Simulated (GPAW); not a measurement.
Runs of GPAW 26.7.0 on ZrCuSi2. It takes space group P4/nmm (No. 129, tetragonal). The conventional cell has a = 3.702 Å, b = 3.702 Å, c = 9.145 Å, α = 90.00°, β = 90.00°, γ = 90.00°. Around Zr (site symmetry 4mm) lie 8 Si at 2.76 to 2.83 Å and 4 Cu at 3.06 Å. Cu (site symmetry -4m2) has 4 Si at 2.42 Å and 4 Cu at 2.62 Å as nearest neighbours. Si (site symmetry -4m2) is surrounded by 4 Si at 2.62 Å and 4 Zr at 2.83 Å. Around Si (site symmetry 4mm) lie 4 Cu at 2.42 Å and 4 Zr at 2.76 Å. The cell comes from a database or a generator and needn't be the stable form of this composition.

```tsv
level	potentials or basis	U	band points	pressure (GPa)	largest force (eV/Å)
PBEsol+U	PAW data sets generated in the run's folder for this functional, pw	Cu d U = 2 eV	100	-4.3	0.10
PBEsol+U	PAW data sets generated in the run's folder for this functional, pw	Cu d U = 1 eV	100	-4.3	(a)
PBEsol+U	PAW data sets generated in the run's folder for this functional, pw	Cu d U = 3 eV	100	-4.2	0.09
PBEsol	PAW data sets generated in the run's folder for this functional, pw	-	100	-4.4	(b)
r2SCAN	GPAW PAW data sets (gpaw-data 1.2.1), pw	-	80	-1.6	0.34
PBEsol+U	PAW data sets generated in the run's folder for this functional, pw	Cu d U = 4 eV	100	-4.2	0.09
```

Alike in all rows: task band structure; no spin polarisation; cell as given; k mesh 5 × 5 × 2; cutoff (eV) 600; smearing fermi-dirac 0.05 eV.

Problem. Fill in the values left out.

Solution. (a) 0.12; (b) 0.13.

Caveats: with these Cu and Au data sets, volumes or pressures lay over 1.5 % or 2 GPa off other programs in two to four cells of ten; U without spin polarisation on a metal has little footing (some runs); the U is typed as a test and isn't derived for this compound (some runs); the PAW data sets were made with another functional, which shifts forces and pressure a little (some runs).

Wall time of the runs with 8 atoms in the input: PBEsol+U band structure (4 runs), 6.8 to 7.7 min each on one thread of Intel Xeon Platinum 8488C (Sapphire Rapids); PBEsol band structure, 7.9 min on one thread of Intel Xeon Platinum 8488C (Sapphire Rapids); r2SCAN band structure, 9.9 min on one thread of Intel Xeon 6975P-C (Granite Rapids). The times give a sense of scale, and aren't a controlled comparison. The hosts were shared with other jobs, which can slow a run.
